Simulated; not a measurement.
Crystal: MgS3.

```
S Mg
1.0
     4.23063    0.00000    0.00000
     0.00000    4.83045    0.00000
     0.00000    0.00000    3.66443
S Mg
3 1
Direct
  0.50000 0.50000 0.65472
  0.00000 0.00000 0.34525
  0.50000 0.00000 0.55686
  0.00000 0.50000 0.10984
```

The cell comes from a database or a generator and needn't be the stable form of this composition.

```yaml
Program: an electronic-structure code
Task: single point
Functional: PBEsol
Potentials_or_basis: built-in PAW
Cutoff: "420 eV (not typed: the program's choice for these potentials)"
k_mesh: 6 × 6 × 7
Occupations: fermi-dirac, width 0.05 eV
Spin: no spin polarisation
```

On this cell: pressure -1.8 GPa; largest force 0.058 eV/Å.

The same run follows on a disturbed copy (atoms moved at random, drawn with an rms of 0.05 Å):

```
S Mg
1.0
     4.23063    0.00000    0.00000
     0.00000    4.83045    0.00000
     0.00000    0.00000    3.66443
S Mg
3 1
Direct
  0.50301 0.50996 0.63787
  0.99555 0.01179 0.34758
  0.49939 0.00058 0.55951
  0.99363 0.49585 0.11031
```

Task: What changes?

Result: The energy moves by +7.4 meV/atom; pressure -1.7 GPa; largest force 0.549 eV/Å.

Forces on the atoms (eV/Å):
```
S   -0.099 -0.084  0.219
S    0.068 -0.545  0.020
S    0.013  0.283 -0.126
Mg   0.018  0.346 -0.113
```

Stress tensor (GPa, compression positive):
```
-2.38 -0.02  0.00
-0.02 -1.33 -0.27
 0.00 -0.27 -1.33
```

Caveats: the PAW data sets come from PBE, with cores solved anew for the run's functional, which leaves a small shift of forces and pressure.

Of two timed runs behind this (PBEsol single point; inputs of 4 atoms), the shorter took 9.9 s of wall time and the longer 17 s, on one thread of Intel Xeon at 2.3 GHz. Launch command: `dft run input.yaml --threads 1 --pin off --max-ram 3584MiB --backend cpu --events-out ev --progress --plain --runs-dir out`. The hosts were shared, and the program was a development build.
